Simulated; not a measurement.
Stationary points along a deformation path in CsSiI₃

Level of theory: DFT LDA, scalar-relativistic, plane waves, PAW. Settings: plane waves to 420 eV, k-mesh 6×6×6 (Γ-centred), Gaussian smearing 0.05 eV. No spin polarisation. Energies are free energies at this smearing, counted from the undisturbed cell; pressure is positive in compression.

Zero of the scan (as given, not relaxed at this level; it stands at -1.8 GPa, and it needn't be the usual structure):

```
CELL_PARAMETERS angstrom
4.24231 2.44930 3.69117
-4.24231 2.44930 3.69117
0.00000 -4.89859 3.69117
ATOMIC_POSITIONS crystal
Cs 0.00101 0.00101 0.00101
Si 0.46267 0.46267 0.46267
I 0.50188 0.50188 0.02938
I 0.50188 0.02938 0.50188
I 0.02938 0.50188 0.50188
```

At fixed volume and fractional coordinates, lengths along (0.000, 0.000, 1.000) are scaled against those across it; ρ is that ratio over its starting value. V = 46.024 Å³/atom. Δσ is the stress along the axis less the mean stress across it (compression positive).

| ρ | ΔE (meV/atom) | Δσ (GPa) | space group |
| --- | --- | --- | --- |
| 0.850 | 25.7 | 1.61 | R3m |
| 0.920 | 7.1 | 0.84 | R3m |
| 0.960 | 1.9 | 0.44 | R3m |
| 1.000 | 0.0 | 0.05 | R3m |
| 1.050 | 1.8 | -0.43 | R3m |
| 1.100 | 7.8 | -0.92 | R3m |
| 1.200 | 31.2 | -1.93 | R3m |

**Question.** How does the stress give the slope of the energy, and where is the energy stationary?

**Answer.** Along the path d ln(length) is 2/3 d ln ρ on the axis and −1/3 d ln ρ across it, so dE/d ln ρ = −(2/3) V Δσ: the energy falls with ρ where Δσ is positive. Δσ vanishes or changes sign between ρ = 1.000 and 1.050, a minimum (near 1.00 by linear interpolation). Pairs of stationary points between two samples would go unseen, and could change a minimum read from distant neighbours into a maximum.

**Question.** Integrate that slope from ρ = 1 to 1.200 by the trapezoid rule.

**Answer.** With V/N in Å³ and 1 eV/Å³ = 160.2 GPa the slopes at ρ = 1.000, 1.050, 1.100, 1.200 are -9, 83, 175, 369 meV/atom per unit of ln ρ. The steps add 1.8 + 6.0 + 23.7 = 31.5 meV/atom, against 31.2 from the energies; the trapezoid rule misses the curvature of the slope within each step.

Forces appear on the atoms along this scan, and letting them relax would lower the energy and soften the response.

Run times: 7 of the runs behind this (LDA single point; inputs of 5 atoms) took 12 to 13 s of wall time each (median 13 s), on one thread (processor not recorded). The program was a development build.
